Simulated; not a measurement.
## Infrared modes and screening in CaMg2As2 (P-3m1)

Perturbation theory with PBEsol in a plane-wave code on the PBEsol cell, ground state and force constants on a 6×6×4 mesh. (Simulation; spin polarisation is off.)

It is trigonal, P-3m1 (No. 164); a = 4.335 Å, c = 7.031 Å in the conventional setting, 22.89 Å³ an atom. Ca is surrounded by 6 As at 3.04 Å; Mg is surrounded by 4 As at 2.64–2.73 Å; As is surrounded by 4 Mg at 2.64–2.73 Å and 3 Ca at 3.04 Å.

```yaml
crystal:
  lattice:
    - [4.33533, 0.00000, 0.00000]
    - [-2.16767, 3.75451, 0.00000]
    - [0.00000, 0.00000, 7.03143]
  atoms:
    - { symbol: Ca, position: [0.00000, 0.00000, 0.00000] }
    - { symbol: Mg, position: [0.33333, 0.66667, 0.63465] }
    - { symbol: Mg, position: [0.66667, 0.33333, 0.36535] }
    - { symbol: As, position: [0.33333, 0.66667, 0.24651] }
    - { symbol: As, position: [0.66667, 0.33333, 0.75349] }
```

Optical modes without the longitudinal term:
```
ω (cm⁻¹)  degeneracy  IR intensity, summed over the level ((D/Å)²/amu)
     111           2                                              0.00
     154           2                                              7.24
     162           1                                              0.00
     177           1                                             12.67
     245           1                                              0.00
     258           2                                             21.54
     273           1                                              2.37
     277           2                                              0.00
```

All optical modes at Γ are real, from 111 to 277 cm⁻¹ without the longitudinal term; this says nothing of other wave vectors. With the long-range field the highest mode reaches 303 cm⁻¹. The program warns that the force constants, and all that is formed from them, aren't settled on this k mesh. Of the real levels 4 are infrared active, the strongest at 258 cm⁻¹.

The clamped-ion dielectric constant comes out as 8.98 along x and y, 9.48 along z. With the ions relaxed, ε⁰ is 14.9 along x and y, 17.6 along z. Born charges, averaged over directions: Ca +2.39, Mg +1.76, As -2.96 e.

For comparison, on the r2SCAN cell the mean ε∞ is 8.95 with PBE (ground state on 6×6×4; least gap 1.26 eV).

Spin-orbit coupling is left out.

Run times: 6 timed runs behind this took 11 s to 3.7 min of wall time each (median 20 s), on 2 threads of AMD EPYC 7R13 (Zen 3). Of these: PBE band structure (5 atoms), 11 s; PBEsol relaxation (5 atoms), 13 s; PBE relaxation (5 atoms), 13 s; r2SCAN relaxation (5 atoms), 28 s; PBEsol phonon run, 3.7 min. Launch command: `dft run input.yaml --threads 2 --pin off --max-ram 29491MiB --backend cpu --events-out ev --progress --plain --runs-dir out`. Each time covers all that its run computed. The hosts were shared with other jobs. The program was a development build.
